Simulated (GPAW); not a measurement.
A run of GPAW 26.7.0:

File run.py:

```python
from ase.dft.bandgap import bandgap
from ase.io import write
from ase.spacegroup import crystal
from gpaw import GPAW, PW

# Sn 1a
# S 2d
atoms = crystal(['Sn', 'S'],
                basis=[[0.0, 0.0, 0.0],
                       [0.6666666667, 0.3333333333, 0.75]],
                spacegroup=164, setting=1,  # P-3m1
                cellpar=[3.639, 3.639, 5.868, 90.0, 90.0, 120.0],
                primitive_cell=True)

calc = GPAW(mode=PW(450),
            xc='HSE06',
            kpts={'size': (3, 3, 2), 'gamma': True},
            occupations={'name': 'fermi-dirac', 'width': 0.05},
            nbands=19,
            convergence={'density': 1e-05, 'energy': 1e-05},
            maxiter=60,
            txt='gpaw.txt')
atoms.calc = calc
energy = atoms.get_potential_energy()
forces = atoms.get_forces()
calc.write('gs.gpw')
write('result.traj', atoms)
print(f'Energy: {energy:.6f} eV')
print('Forces (eV/A):')
print(forces.round(4))
print('Fermi level:', round(calc.get_fermi_level(), 4), 'eV')
print(f'Gap: {bandgap(calc)[0]:.4f} eV, direct: {bandgap(calc, direct=True)[0]:.4f} eV')
```

Potentials or basis: GPAW PAW data sets (gpaw-data 1.2.1), pw.

Launch:

```console
$ OMP_NUM_THREADS=1 python run.py
```

Hardware: 1 thread of Arm Neoverse V2, with other jobs on the host.

Q: How long does it take, and how much memory?

A: It took 16 min on 1 thread of Arm Neoverse V2, with other jobs on the host, peak memory 0.21 GiB. Counts: scf iterations 17, plane waves 1465, bands 19, k points 6.
